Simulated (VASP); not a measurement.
# CuNi (R-3m) in VASP: further runs, part 2 of 2

VASP 6.6.1. The steps go on from the part before.

**3. Relaxation of cell and atoms, PBE**

This run uses another cell than the first one, of 10.83 Å³/atom, 0.960 times its volume.

INCAR

```
SYSTEM = CuNi
PREC = Accurate
ENCUT = 600
EDIFF = 1E-6
ISMEAR = 0
SIGMA = 0.1
LREAL = .False.
LASPH = .True.
NELM = 100
ALGO = Normal
ISIF = 3
LWAVE = .False.
LCHARG = .False.
GGA = PE
IBRION = 2
NSW = 100
EDIFFG = -0.05
```

KPOINTS

```
Automatic mesh
0
Gamma
  9 9 9
  0 0 0
```

POSCAR

```
CuNi
1.0
    1.2389857026      0.7153287289      4.0715166638
   -1.2389857026      0.7153287289      4.0715166638
    0.0000000000     -1.4306574579      4.0715166638
Cu Ni
1 1
Direct
    0.0000000000      0.0000000000      0.0000000000
    0.5000000000      0.5000000000      0.5000000000
```

Potentials or basis: VASP PAW PBE potentials, release 64 (Cu, Ni).

Started as:

```
$ cat potpaw_PBE.64/Cu/POTCAR potpaw_PBE.64/Ni/POTCAR > POTCAR
$ mpirun -np 1 vasp_std > vasp.out
```

OUTCAR:

```text
SYSTEM = CuNi
   PREC = Accurate
   ENCUT = 600
   EDIFF = 1E-6
   ISMEAR = 0
   LREAL = .False.
   LASPH = .True.
   NELM = 100
   ISIF = 3
   GGA = PE
   IBRION = 2
   NSW = 100
   EDIFFG = -0.05

 ion  position               nearest neighbor table
   1  0.000  0.000  0.000-   2 2.49   2 2.49   2 2.49   2 2.49   2 2.49   2 2.49
   2  0.500  0.500  0.500-   1 2.49   1 2.49   1 2.49   1 2.49   1 2.49   1 2.49

  LATTYP: Found a trigonal (rhomboedric) cell.
 ALAT       =     4.3155565928
 COS(alpha) =     0.8351499994

  Lattice vectors:

 A1 = (   1.2389857026,   0.7153287289,   4.0715166638)
 A2 = (  -1.2389857026,   0.7153287289,   4.0715166638)
 A3 = (   0.0000000000,  -1.4306574579,   4.0715166638)

Analysis of symmetry for initial positions (statically):
=====================================================================
 Subroutine PRICEL returns:
 Original cell was already a primitive cell.

 Routine SETGRP: Setting up the symmetry group for a
 trigonal (rhombohedral) supercell.

 Subroutine GETGRP returns: Found 12 space group operations
 (whereof 12 operations were pure point group operations)
 out of a pool of 12 trial point group operations.

The static configuration has the point symmetry D_3d.

Analysis of symmetry for dynamics (positions and initial velocities):
[... 237 lines left out ...]
  ext. energy  EPLUGINS =         0.00000000
  ---------------------------------------------------
  free energy    TOTEN  =        -9.19126176 eV

  energy without entropy =       -9.18598379  energy(sigma->0) =       -9.18862277

 E-fermi :   8.2219     XC(G=0): -12.9886

 val. band max:        8.1804690740   @ k =  -0.3333  -0.3333   0.1111
 cond. band min:       8.2504472831   @ k =  -0.4444  -0.4444   0.2222
 fundamental gap:      0.0699782091
 Fermi energy:         8.2218565074

 k-point     1 :       0.0000    0.0000    0.0000
  band No.  band energies     occupation
      1      -0.7613      2.00000
      2       3.5720      2.00000
      3       5.4494      2.00000
      4       5.4494      2.00000
      5       6.0123      2.00000
      6       6.0123      2.00000
      7       6.0450      2.00000
      8       6.9663      2.00000
      9       6.9663      2.00000
     10       7.7212      2.00000
     11       7.9800      1.99937
     12       7.9800      1.99937
     13      13.2262      0.00000
     14      30.1727      0.00000
[... 377 lines left out ...]
      1       3.4783      2.00000
      2       3.7821      2.00000
      3       4.3562      2.00000
      4       5.7491      2.00000
      5       5.9777      2.00000
      6       6.8449      2.00000
      7       7.1055      2.00000
      8       7.4590      2.00000
      9       7.8941      2.00000
     10       8.0179      1.99608
     11       8.2593      0.59688
     12      10.4273      0.00000
     13      14.0691      0.00000
     14      17.0825      0.00000

 [... further k-points ...]

------------------------ aborting loop because EDIFF is reached ----------------------------------------

  FORCE on cell =-STRESS in cart. coord.  units (eV):
  Direction    XX          YY          ZZ          XY          YZ          ZX
  --------------------------------------------------------------------------------------
  -------------------------------------------------------------------------------------
  Total       -0.0179821     -0.0179821      0.0482058      0.0000000     -0.0000000      0.0000000
  in kB       -1.2722152     -1.2722152      3.4105019      0.0000000     -0.0000000      0.0000000
  external PRESSURE =       0.2886905 kB  Pullay stress =       0.0000000 kB
[... 17 lines left out ...]
  FREE ENERGIE OF THE ION-ELECTRON SYSTEM (eV)
  ---------------------------------------------------
  free  energy   TOTEN  =        -9.1912617553 eV

  energy  without entropy=       -9.1859837884  energy(sigma->0) =       -9.18862277

 reached required accuracy - stopping structural energy minimisation
```

OSZICAR:

```text
N       E                     dE             d eps       ncg     rms          rms(c)
DAV:   1     0.110910974022E+03    0.11091E+03   -0.11350E+04  2524   0.272E+03
DAV:   2    -0.792131117400E+01   -0.11883E+03   -0.11451E+03  2380   0.330E+02
DAV:   3    -0.110705638809E+02   -0.31493E+01   -0.30709E+01  2764   0.811E+01
[... 29 lines left out ...]
DAV:   5    -0.919249170232E+01    0.67526E-02   -0.22816E-02  3040   0.188E+00    0.319E-01
DAV:   6    -0.919131435157E+01    0.11774E-02   -0.28880E-03  3906   0.290E+00    0.103E-01
DAV:   7    -0.919126666551E+01    0.47686E-04   -0.45753E-04  3678   0.950E-01    0.229E-02
DAV:   8    -0.919126201706E+01    0.46484E-05   -0.32179E-05  3768   0.169E-01    0.426E-03
DAV:   9    -0.919126175534E+01    0.26172E-06   -0.63778E-07  1444   0.243E-02
   3 F= -.91912618E+01 E0= -.91886228E+01  d E =-.250287E-01
```

CONTCAR:

```text
CuNi
   1.00000000000000
     1.2570937705533924    0.7257834268070366    4.1368085589874699
    -1.2570937705533924    0.7257834268070366    4.1368085589874699
     0.0000000000000000   -1.4515668537171382    4.1368085589877515
  Cu              Ni
     1     1
Direct
     0.0000000000000000    0.0000000000000000    0.0000000000000000
     0.5000000000000000    0.5000000000000000    0.5000000000000000

  0.00000000E+00  0.00000000E+00  0.00000000E+00
  0.00000000E+00  0.00000000E+00  0.00000000E+00
```

Run time: 2.8 min. Hardware: 1 thread of Intel Xeon Platinum 8259CL at 2.50GHz (Skylake/Cascade Lake), shared host; peak memory 0.24 GiB.

Results:

```yaml
Free_energy: -9.1913 eV
Relaxed_volume: 11.32 Å³/atom
Relaxed_cell: a = 4.384 Å, b = 4.384 Å, c = 4.384 Å, α = 33.33°, β = 33.33°, γ = 33.33°
Space_group_after_relaxing_to_0.05_Å: R-3m (No. 166)
Energy_gained_by_relaxing: 12.5 meV/atom
Ionic_steps: 3
Pressure_after_relaxing: 0.0 GPa
Band_gap_on_the_k_mesh: none (metal or under the smearing width)
```

The path:
```tsv
step	energy change (eV)	largest force (eV/Å)	pressure (GPa)	volume (Å³)
1	0.0000	0.0000	8.40	21.65
2	-0.0097	0.0000	-5.62	23.48
3	-0.0250	0.0000	0.03	22.65
```

Final structure:
```cif
data_structure
_symmetry_space_group_name_H-M 'P 1'
_symmetry_Int_Tables_number 1
_cell_length_a 4.3841
_cell_length_b 4.3841
_cell_length_c 4.3841
_cell_angle_alpha 33.326
_cell_angle_beta 33.326
_cell_angle_gamma 33.326
_cell_volume 22.65
loop_
_atom_site_label
_atom_site_type_symbol
_atom_site_fract_x
_atom_site_fract_y
_atom_site_fract_z
_atom_site_occupancy
Cu1 Cu 0.00000 0.00000 0.00000 1
Ni1 Ni 0.50000 0.50000 0.50000 1
```

Levels at points of the mesh, in eV from the Fermi level:
```csv
k point,band 7,band 8,band 9,band 10,band 11,band 12,band 13,band 14
"(0.00, 0.00, 0.00)",-2.18,-1.26,-1.26,-0.50,-0.24,-0.24,5.00,21.95
```

Caveat: the relaxation stopped at a loose force limit of 0.05 eV/Å, so its end isn't a converged minimum.

**4. Single point, PBE**

This run uses another cell than the first one, of 11.52 Å³/atom, 1.021 times its volume.

INCAR

```
SYSTEM = CuNi
  PREC = Accurate
  ENCUT = 520
  EDIFF = 1E-6
  ISMEAR = 0
  SIGMA = 0.1
  LREAL = .FALSE.
  LASPH = .TRUE.
  NELM = 100
  ALGO = Fast
  ISIF = 2
  LWAVE = .FALSE.
  LCHARG = .FALSE.
  GGA = PE
  NBANDS = 18
```

KPOINTS

```
Automatic mesh
0
G
  21 21 21
  0 0 0
```

POSCAR

```
CuNi
1.0
    1.2642188034      0.7298970664      4.1608729453
   -1.2642188034      0.7298970664      4.1608729453
    0.0000000000     -1.4597941329      4.1608729453
Cu Ni
1 1
Direct
    0.0000000000      0.0000000000      0.0000000000
    0.5000000000      0.5000000000      0.5000000000
```

Started as:

```
$ cat potpaw_PBE.64/Cu/POTCAR potpaw_PBE.64/Ni/POTCAR > POTCAR
$ mpirun -np 1 vasp_std > vasp.out
```

Run time: 18 min. Hardware: 1 thread of Intel Xeon Platinum 8259CL at 2.50GHz (Skylake/Cascade Lake), shared host; peak memory 0.54 GiB.

Results (log left out):

| Quantity | Value |
| --- | --- |
| Free energy | -9.1742 eV |
| Pressure | -2.4 GPa |
| Band gap on the k mesh | none (metal or under the smearing width) |

Levels at points of the mesh, in eV from the Fermi level:
```csv
k point,band 8,band 9,band 10,band 11,band 12,band 13,band 14,band 15
"(0.00, 0.00, 0.00)",-1.20,-1.20,-0.43,-0.21,-0.21,4.93,21.85,23.25
```

Spin polarisation is off, so any magnetic state and its effect on volume and gap are missing.

**5. Summary**

| task | cell | k mesh | cutoff (eV) | gap on the mesh (eV) | pressure (GPa) |
| --- | --- | --- | --- | --- | --- |
| single point | R-3m, 11.28 Å³/atom | 9 × 9 × 9 | 520 | none | 0.6 |
| relaxation of cell and atoms | relaxed | 9 × 9 × 9 | 600 | none | 0.0 |
| single point | R-3m, 11.52 Å³/atom | 21 × 21 × 21 | 520 | none | -2.4 |

Alike in all rows: level PBE; potentials or basis VASP PAW PBE potentials, release 64 (Cu, Ni); no spin polarisation; smearing gaussian 0.1 eV.

Caveats: the relaxation stopped at a loose force limit of 0.05 eV/Å, so its end isn't a converged minimum (some runs).

Total energies depend on the potentials used, so only differences within one code and one set of settings carry meaning.
